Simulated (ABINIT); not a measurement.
The system is In2Pt (Damiaoite).

```
CELL_PARAMETERS angstrom
0.00000 3.18200 3.18200
3.18200 0.00000 3.18200
3.18200 3.18200 0.00000
ATOMIC_POSITIONS crystal
Pt 0.00000 0.00000 0.00000
In 0.75000 0.75000 0.75000
In 0.25000 0.25000 0.25000
```

| Item | Value |
| --- | --- |
| Program | ABINIT 10.8.3 (patched build) |
| Task | single point |
| Functional | PBE |
| Potentials or basis | JTH PAW PBE v2.0 |
| Cutoff | 599 eV |
| k mesh | 7 × 7 × 7 |
| Occupations | fermi-dirac, width 0.05 eV |
| Spin | no spin polarisation |

On this cell: pressure 5.4 GPa; largest force zero by symmetry; band gap on the k mesh none (metal or under the smearing width).

The same run follows on a disturbed copy (atoms moved at random, drawn with an rms of 0.05 Å):

```
Pt In
1.0
     0.00000    3.18200    3.18200
     3.18200    0.00000    3.18200
     3.18200    3.18200    0.00000
Pt In
1 2
Direct
  0.99271 0.01385 0.00966
  0.75192 0.74677 0.75092
  0.25233 0.23874 0.23766
```

Task: What does the disturbed cell give?

Result: The energy (extrapolated to zero smearing) moves by +27.9 meV/atom; pressure 6.2 GPa; largest force 1.134 eV/Å; band gap on the k mesh none (metal or under the smearing width).

Forces on the atoms (eV/Å):
```
Pt  -1.011 -0.268 -0.438
In   0.200 -0.132  0.054
In   0.811  0.400  0.385
```

Stress tensor (GPa, compression positive):
```
5.87 0.74 1.25
0.74 6.38 1.50
1.25 1.50 6.33
```

Caveats: the atomic spheres overlap (some runs).

Time and hardware: of two timed runs behind this (PBE single point; inputs of 3 atoms), the shorter needed 52 s of wall time and the longer 6.5 min, on one thread of Arm Neoverse V2. Launch command: `abinit run.abi > log 2>&1`. The hosts were shared with other jobs, which can slow a run.
